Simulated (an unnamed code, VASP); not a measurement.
## AlGaN2 in VASP and in the unnamed code

File INCAR:

```
PREC = Accurate
ENCUT = 520
EDIFF = 1E-6
ISMEAR = 0
SIGMA = 0.1
LREAL = False
LASPH = True
NELM = 100
ALGO = Fast
ISIF = 2
LWAVE = False
LCHARG = True
GGA = PE
LELF = True
LVHAR = True
NBANDS = 21
```

File KPOINTS:

```
regular mesh
0
Gamma
  6 6 4
```

The input POSCAR:

```
AlGaN2
1.0
    3.1408770487      0.0000000000      0.0000000000
    0.0000000000      3.1408770487      0.0000000000
    0.0000000000      0.0000000000      4.4238379400
Al Ga N
1 1 2
Direct
    0.5000000000      0.5000000000      0.5000000000
    0.0000000000      0.0000000000      0.0000000000
    0.5000000000      0.0000000000      0.7382648100
    0.0000000000      0.5000000000      0.2617351900
```

Input for the unnamed code:

```yaml
crystal:
  lattice:
    - [3.1408770487, 0.0, 0.0]
    - [0.0, 3.1408770487, 0.0]
    - [0.0, 0.0, 4.42383794]
  atoms:
    - { symbol: Al, position: [0.5, 0.5, 0.5] }
    - { symbol: Ga, position: [0.0, 0.0, 0.0] }
    - { symbol: "N", position: [0.5, 0.0, 0.73826481] }
    - { symbol: "N", position: [0.0, 0.5, 0.26173519] }
basis:
  ecutwfc: 420
kpoints:
  mp_grid: { grid: [6, 6, 4] }
hamiltonian:
  xc: pbe
scf:
  occupations: { method: gaussian, width: 0.1 }
output:
  forces: true
  stress: true
  eigenvalues: true
```

The cell comes from a database or a generator and needn't be the stable form of this composition.

Alike in both runs: task single point; functional PBE; k mesh 6 × 6 × 4; occupations gaussian, width 0.1 eV; no spin polarisation.

|  | VASP | unnamed code |
| --- | --- | --- |
| version | VASP 6.6.1 | unnamed code |
| potentials or method | VASP PAW PBE potentials, release 64 (Al, Ga_d, N) | scalar-relativistic, plane waves, PAW |
| plane-wave cutoff (eV) | 520 | 420 |
| valence electrons in the cell | 26 | 26 |

```tsv
	VASP	unnamed code	unnamed code less VASP
gap on the k mesh at the Fermi level (eV)	2.84	2.83	-0.009
least direct gap on the mesh (eV)	2.84	2.83	-0.009
pressure (GPa)	4.9	5.1	+0.12
largest component of the traceless stress (GPa)	0.05	0.06	+0.012
rms of the force components (eV/Å)	0.008	0.000	-0.0081
```

Atom by atom the forces differ by 0.008 eV/Å (rms over components).

A k mesh can miss the band edges. As with any semilocal functional, this PBE gap is likely too small.

Time and hardware:

|  | VASP | unnamed code |
| --- | --- | --- |
| wall time | not given | 1.4 s |
| run on | 1 core | 4 threads |
| processor | Intel Xeon 6975P-C (Granite Rapids) | Arm Neoverse N1 |
| launch command | `mpirun -np 1 vasp_std > vasp.out` | `dft run input.yaml --threads 4 --pin off --max-ram 6144MiB --backend cpu --events-out ev --progress --plain --runs-dir out` |

Each time is that of a single run on a shared host, so it is rough. A time includes anything else that the run computed. The unnamed code was a development build.
